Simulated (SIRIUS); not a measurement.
The system is YN.

```
Y N
1.0
     0.00000    2.43850    2.43850
     2.43850    0.00000    2.43850
     2.43850    2.43850    0.00000
Y N
1 1
Direct
  0.00000 0.00000 0.00000
  0.50000 0.50000 0.50000
```

- Program: SIRIUS 7.10.0
- Task: single point
- Functional: PBE
- Potentials or basis: PseudoDojo 0.4.1 PBE standard (scalar relativistic)
- Cutoff: 1152 eV
- Density cutoff: 4606 eV
- k mesh: 9 × 9 × 9
- Occupations: fermi-dirac, width 0.05 eV
- Spin: no spin polarisation

On this cell: pressure 2.9 GPa; largest force zero by symmetry; band gap on the k mesh 0.24 eV.

The same run follows on a disturbed copy (atoms moved at random, drawn with an rms of 0.05 Å):

```
Y N
1.0
     0.00000    2.43850    2.43850
     2.43850    0.00000    2.43850
     2.43850    2.43850    0.00000
Y N
1 1
Cartesian
  -0.0001 0.0723 -0.0143
  2.4711 2.4349 2.4272
```

Q: What changes?

A: The energy moves by +2.8 meV/atom; pressure 3.1 GPa; largest force 0.164 eV/Å; band gap on the k mesh 0.34 eV.

Forces in eV/Å, atoms in the order of the input:
```
Y    0.054 -0.155  0.005
N   -0.054  0.155 -0.005
```

Stress tensor (GPa, compression positive):
```
2.88 0.08 0.00
0.08 3.90 0.01
0.00 0.01 2.64
```

Caveats: an odd mesh through Γ misses points on the zone boundary, where band edges often lie.

Cost: of two timed runs behind this (PBE single point; inputs of 2 atoms), the shorter took 43 s of wall time and the longer 6.6 min, on one thread of Arm Neoverse V2. The hosts were shared with other jobs, which can slow a run.
